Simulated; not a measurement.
Runs of the program on Ti3In. The structure is tetragonal, space group I4/mmm (No. 139). Conventional cell: a = 4.089 Å, b = 4.089 Å, c = 8.735 Å, α = 90.00°, β = 90.00°, γ = 90.00°. In (site symmetry 4/mmm) has 12 Ti at 2.89 to 2.99 Å as nearest neighbours. Ti (site symmetry 4/mmm) has 4 In at 2.89 Å and 8 Ti at 2.99 Å as nearest neighbours. Ti (site symmetry -4m2) is surrounded by 8 Ti at 2.89 to 2.99 Å and 4 In at 2.99 Å. The cell comes from a database or a generator and needn't be the stable form of this composition.

| task | level | cutoff (eV) | basis error allowed | pressure (GPa) |
| --- | --- | --- | --- | --- |
| single point | PBEsol | 228 | 0.001 eV/atom | -4.8 |
| band structure | LDA | 211 | 0.002 eV/atom | -8.6 |
| band structure | PBEsol | 211 | 0.002 eV/atom | -4.8 |
| band structure | r2SCAN | 211 | 0.002 eV/atom | (a) |

Alike in all rows: potentials or basis all-electron LAPW, scalar-relativistic; no spin polarisation; cell as given; k mesh 9 × 9 × 9; smearing fermi-dirac 0.05 eV.

Task: Estimate the missing entries.

Result: (a) -1.6.

Not every run made on this cell is shown here.

Wall-clock times with 4 atoms in the input: PBEsol single point, 35 s; PBEsol band structure, 39 s; LDA band structure, 40 s; r2SCAN band structure, 45 s. They ran on 2 threads of Arm Neoverse V1. The times give a sense of scale, and aren't a controlled comparison. The hosts were shared, so the times are rough. The program was a development build.
